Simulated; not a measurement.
# Bands of HfIr₃

```yaml
crystal:
  lattice:
    - [3.92600, 0.00000, 0.00000]
    - [0.00000, 3.92600, 0.00000]
    - [0.00000, 0.00000, 3.92600]
  atoms:
    - { symbol: Hf, position: [0.00000, 0.00000, 0.00000] }
    - { symbol: Ir, position: [0.00000, 0.50000, 0.50000] }
    - { symbol: Ir, position: [0.50000, 0.00000, 0.50000] }
    - { symbol: Ir, position: [0.50000, 0.50000, 0.00000] }
```

Atom numbers follow the list: Hf1, Ir2, Ir3, Ir4.

The cell comes from COD entry 1522740, which wasn't checked; take it as a given geometry.

Spin polarisation is left out, and whether a magnetic state lies lower isn't shown here.

No spin–orbit coupling, which matters for the heavy atoms here.

All numbers below come from an electronic-structure code, DFT, PBE, all-electron LAPW, scalar-relativistic.

Numerical set-up: a Γ-centred 11×11×11 k mesh, Fermi–Dirac smearing of 0.05 eV, basis error target 1 meV/atom, no spin polarisation.

Points in fractions of the reciprocal vectors of this cell: Γ (0, 0, 0), X (0, 0.5, 0), M (0.5, 0.5, 0), R (0.5, 0.5, 0.5). The path joins them by straight lines in the order Γ–X–M–Γ–R–X–R–M; legs that retrace an earlier one aren't tabulated. Energies are in eV from the Fermi level.

Question: List the levels at M between -5 and 5 eV.

Answer: -4.73, -4.37, -4.00, -3.45 (×3), -3.23 (×2), -3.05, -1.73, -1.66, -1.60 (×2), -0.70, -0.67, 2.92 (×2), 3.35 (×2), 3.53.

Question: List the levels at X between -5 and 5 eV.

Answer: -4.96, -4.78, -4.53, -3.70, -3.61 (×2), -3.22 (×2), -2.14, -1.71, -1.17, -1.07 (×2), 0.35, 1.93, 2.01 (×2), 3.15, 3.73.

Question: List the levels at Γ between -5 and 5 eV.

Answer: -2.28 (×3), 0.00 (×2), 1.34, 1.93 (×3), 2.92 (×3), 4.83 (×2).

Question: What is the band gap?

Answer: none: with an odd electron count and no spin polarisation the bands can't all be full, a metal in this set-up (spin order or a larger cell could open a gap).

The run behind this (4 atoms in its input) took 3.4 min of wall time on one thread (processor not recorded). The program was a development build.
